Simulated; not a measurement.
# TiRh: how the settings move a single-point run

Question: which choices in the input matter for TiRh?

Computed with an electronic-structure code (reference: DFT, PBE, PAW with the program's default frozen-core files, scalar-relativistic, unless a step's input says otherwise).

1 further run of the same task is left out (it didn't finish). Runs told in other sessions of the task aren't counted.

**1. The structure to begin with**

The structure is tetragonal, space group P4/mmm (No. 123). The conventional cell has a = 3.018 Å, b = 3.018 Å, c = 3.283 Å, α = 90.00°, β = 90.00°, γ = 90.00°. Ti (site symmetry 4/mmm) is surrounded by 8 Rh at 2.69 Å and 4 Ti at 3.02 Å. Rh (site symmetry 4/mmm) is surrounded by 8 Ti at 2.69 Å and 4 Rh at 3.02 Å.

As a file:

```xyz
2
Lattice="3.0183 0.0000 0.0000 0.0000 3.0183 0.0000 0.0000 0.0000 3.2830" Properties=species:S:1:pos:R:3 pbc="T T T"
Ti    1.5092    1.5092    1.6415
Rh    0.0000    0.0000    0.0000
```

**2. The reference run**

input.yaml reads:

```yaml
crystal:
  lattice:
    - [3.0183358033, 0.0, 0.0]
    - [0.0, 3.0183358033, 0.0]
    - [0.0, 0.0, 3.283]
  atoms:
    - { symbol: Ti, position: [0.5, 0.5, 0.5] }
    - { symbol: Rh, position: [0.0, 0.0, 0.0] }
kpoints:
  mp_grid: { grid: [11, 11, 10] }
scf:
  occupations: { method: fermi_dirac, width: 0.05 }
hamiltonian:
  xc: pbe
  pseudopotentials: { kind: paw }
output:
  forces: true
  stress: true
  eigenvalues: true
  efg: { contact_densities: true }
```

On the command line:

```console
$ dft run input.yaml --threads 1 --pin off --max-ram 2048MiB --backend cpu --events-out ev --progress --plain --runs-dir out
```

**3. Changing settings: chi_scale 0.3, xc rpbe**

Edit input.yaml of step 2 so:

```diff
@@ -12,4 +12,5 @@
   occupations: { method: fermi_dirac, width: 0.05 }
+  initial_density: { chi_scale: 0.3 }
 hamiltonian:
-  xc: pbe
+  xc: rpbe
   pseudopotentials: { kind: paw }
```

What does the calculation give? Wanted: for each run, ending; energy change; pressure; gap; force.

**Answer**, as computed:

| run | ending | energy change | pressure (GPa) | gap (eV) | force (eV/Å) | cycles | time |
| --- | --- | --- | --- | --- | --- | --- | --- |
| reference | converged | - | 0.7 | 0.00 | 0.00 | 6 | 6.5 s |
| 1: chi_scale 0.3, xc rpbe | converged | not comparable | 4.7 | 0.00 | 0.00 | 10 | 8.2 s |

Residual by cycle in the longest SCF loop of each run; runs are numbered as in the table. The quantity is the density residual dr2, in eV.

| cycle | reference | run 1 |
| --- | --- | --- |
| 1 | 0.00322 | 413 |
| 2 | 0.00157 | 167 |
| 3 | 2.2e-5 | 9.79 |
| 4 | 2.5e-6 | 2.44 |
| 5 | 5.1e-8 | 0.0882 |
| 6 | 5.8e-9 | 0.00437 |
| 7 | - | 3.5e-4 |
| 8 | - | 6.2e-5 |
| 9 | - | 4.1e-7 |
| 10 | - | 2.1e-9 |

**Reading.** A change of functional puts the total energy on another scale; the pressure goes from 0.7 to 4.7 GPa. At this fixed cell a higher pressure means that this functional prefers a larger volume than the reference.

Of two timed runs behind this (inputs of 2 atoms), the shorter took 6.5 s of wall time and the longer 8.2 s, on one thread of Arm Neoverse V1. The hosts were shared, so the times are rough. The program was a development build.
